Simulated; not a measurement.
# Property card for Ga2AsP

Computed with DFT PBEsol, scalar-relativistic, plane waves, PAW.

Plane waves to 420 eV, a k mesh through Γ of 12×12×12 on the computed 4-atom cell and Gaussian smearing (0.02 eV); no spin polarisation.

The structure is relaxed at this level of theory with its symmetry kept. Whether it is the stable form of this composition wasn't checked.

The structure is trigonal, space group R3m (No. 160). The conventional cell has a = 3.922 Å, b = 3.922 Å, c = 19.226 Å, α = 90.00°, β = 90.00°, γ = 120.00°. Ga (site symmetry 3m) is surrounded by 3 P at 2.39 Å and 1 As at 2.45 Å. Ga (site symmetry 3m) is surrounded by 1 P at 2.36 Å and 3 As at 2.42 Å. P (site symmetry 3m) has 4 Ga at 2.36 to 2.39 Å as nearest neighbours. Around As (site symmetry 3m) lie 4 Ga at 2.42 to 2.45 Å.

```json
{
  "Volume per atom": "21.34 Å³",
  "Formation energy from the elements' standard states (uncorrected)": "-0.355 eV/atom",
  "Kohn–Sham band gap": "0.96 eV, direct at Γ",
  "Löwdin character of the top 1 eV of the valence band": "As 4p 51 %, P 3p 25 %, Ga 4p 21 %",
  "Löwdin character of the lowest 1 eV of the conduction band": "Ga 4p 32 %, Ga 4s 23 %, P 3p 13 %, P 3s 10 %, As 4p 7 %, unprojected 10 %",
  "Electron masses at the edge by Cartesian direction of the computed cell, whose vectors are (1.961, 1.132, 6.409), (-1.961, 1.132, 6.409), (0.000, -2.264, 6.409) Å (m_e; degenerate bands sorted by energy; no spin-orbit coupling)": "x: 0.077; y: 0.077; z: 0.091",
  "Hole masses at the edge by Cartesian direction of the computed cell, whose vectors are (1.961, 1.132, 6.409), (-1.961, 1.132, 6.409), (0.000, -2.264, 6.409) Å (m_e; degenerate bands sorted by energy; no spin-orbit coupling)": "x: 0.49, 0.054; y: 0.49, 0.054; z: 0.89, 0.89",
  "Bulk modulus": "76 GPa",
  "Its pressure derivative": "4.6",
  "Bader charges (e)": "Ga (1 in the cell) 0.77, Ga (1 in the cell) 0.69, P (1 in the cell) -0.79, As (1 in the cell) -0.67"
}
```

Timing: 11 of the runs behind this (inputs of 2 to 4 atoms) took 4.8 s to 5.7 min of wall time each (median 1.7 min), on 1 to 4 threads of various Arm Neoverse and Intel Xeon processors (where recorded). Among them: PBEsol cell relaxation, 21 s on 4 threads; PBEsol fixed-volume relaxation (5 runs), 1.7 to 3.1 min each on one thread; PBEsol single point, 5.7 min on one thread. Launch command of the longest: `dft run input.yaml --threads 1 --pin off --max-ram 2560MiB --backend cpu --events-out ev --progress --plain --runs-dir out`. Each time covers all that its run computed. Some hosts were shared, and the program was a development build.
